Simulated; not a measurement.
BiAu2: levels along high-symmetry lines

```xyz
6
Lattice="0.0000 3.9710 3.9710 3.9710 0.0000 3.9710 3.9710 3.9710 0.0000" Properties=species:S:1:pos:R:3 pbc="T T T"
Bi    3.9710    3.9710    3.9710
Bi    5.9565    5.9565    5.9565
Au    0.9928    0.9928    0.9928
Au    0.9928    2.9783    2.9783
Au    2.9783    2.9783    0.9928
Au    2.9783    0.9928    2.9783
```

Atoms are numbered in the order listed.

The conventional cell has a = 7.942 Å, b = 7.942 Å, c = 7.942 Å, α = 90.00°, β = 90.00°, γ = 90.00°. Bi (atom 1) has 12 Au at 3.29 Å and 4 Bi at 3.44 Å as nearest neighbours. Au (atom 3) is surrounded by 6 Au at 2.81 Å.

The cell comes from COD entry 9013900, which wasn't checked; take it as a given geometry. It is an old determination, and later ones may differ.

No spin–orbit coupling, which matters for the heavy atoms here.

Method: DFT, PBE, all-electron LAPW, scalar-relativistic.

Sampling and basis: a Γ-centred 8×8×8 k mesh, Fermi–Dirac smearing of 0.05 eV, basis error target 0.5 meV/atom, no spin polarisation.

Points in fractions of the reciprocal vectors of this cell: Γ (0, 0, 0), X (0.5, 0, 0.5), U (0.625, 0.25, 0.625), K (0.375, 0.375, 0.75), L (0.5, 0.5, 0.5), W (0.5, 0.25, 0.75). The path joins them by straight lines in the order Γ–X–U–K–Γ–L–W–X; legs that retrace an earlier one aren't tabulated. Energies are in eV from the Fermi level.

(1) List the levels at Γ between -5 and 5 eV.

(2) List the levels at K between -5 and 5 eV.

(3) List the levels at W between -5 and 5 eV.

(4) What is the band gap?

## Answers

(1) -3.32 (×3), -3.26, -3.19 (×3), -3.14 (×2), -2.00 (×3), -1.62 (×3), 0.04 (×3), 0.19, 2.19 (×2), 3.53 (×3).

(2) -4.89, -4.88, -4.57, -4.56, -4.13, -3.95, -3.79, -3.71, -3.67, -3.32, -3.30, -3.11, -3.08, -2.80, -1.45, -1.18, 0.07, 0.48, 2.23, 2.68, 3.22, 3.24.

(3) -4.73 (×2), -4.61 (×2), -4.06 (×2), -3.87 (×2), -3.37 (×2), -3.22 (×2), -2.71 (×2), -1.20 (×2), -0.40 (×2), 2.98 (×2), 3.35 (×2).

(4) none: bands cross the Fermi level, a metal.

Time and hardware: the run behind this (6 atoms in its input) took 1.7 min (wall time) on 2 threads (processor not recorded). The program was a development build.
